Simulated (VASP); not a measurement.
Sr3SnO:

```
CELL_PARAMETERS angstrom
5.12000 0.00000 0.00000
0.00000 5.12000 0.00000
0.00000 0.00000 5.12000
ATOMIC_POSITIONS crystal
Sn 0.00000 0.00000 0.00000
Sr 0.50000 0.50000 0.00000
Sr 0.50000 0.00000 0.50000
Sr 0.00000 0.50000 0.50000
O 0.50000 0.50000 0.50000
```

| Quantity | Value |
| --- | --- |
| Program | VASP 6.6.1 |
| Task | relaxation of cell and atoms |
| Functional | revPBE |
| Dispersion | D4 |
| Potentials or basis | VASP PAW PBE potentials, release 64 (Sn_d, Sr_sv, O) |
| Cutoff | 600 eV |
| k mesh | 5 × 5 × 5 |
| Occupations | fermi-dirac, width 0.05 eV |
| Spin | no spin polarisation |

At the start: pressure 1.3 GPa; volume 26.84 Å³/atom.

Question: Where does the relaxation end?

Answer: Over 3 steps the energy falls by 3.0 meV/atom and the volume is 27.60 Å³/atom (+2.8 %); space group Pm-3m (No. 221, to 0.05 Å).

The path:
```tsv
step	energy change (eV)	largest force (eV/Å)	pressure (GPa)	volume (Å³)
1	0.0000	0.0000	1.27	134.22
2	-0.0146	0.0000	-0.13	138.38
3	-0.0148	0.0000	-0.01	137.98
```

Final structure:
```yaml
crystal:
  lattice:
    - [5.16742, 0.00000, 0.00000]
    - [0.00000, 5.16742, 0.00000]
    - [0.00000, 0.00000, 5.16742]
  atoms:
    - { symbol: Sn, position: [0.00000, 0.00000, 0.00000] }
    - { symbol: Sr, position: [0.50000, 0.50000, 0.00000] }
    - { symbol: Sr, position: [0.50000, 0.00000, 0.50000] }
    - { symbol: Sr, position: [0.00000, 0.50000, 0.50000] }
    - { symbol: O, position: [0.50000, 0.50000, 0.50000] }
```

Caveat: the PAW data sets were made with another functional, which shifts forces and pressure a little; pairwise dispersion overbinds metals, which lowers pressure and volume.

Time and hardware: the revPBE+D4 cell relaxation behind this (5 atoms in its input) took 5.3 min of wall time on one MPI rank of Intel Xeon Platinum 8488C (Sapphire Rapids). The command was `mpirun -np 1 vasp_std > vasp.out`. The host was shared with other jobs.
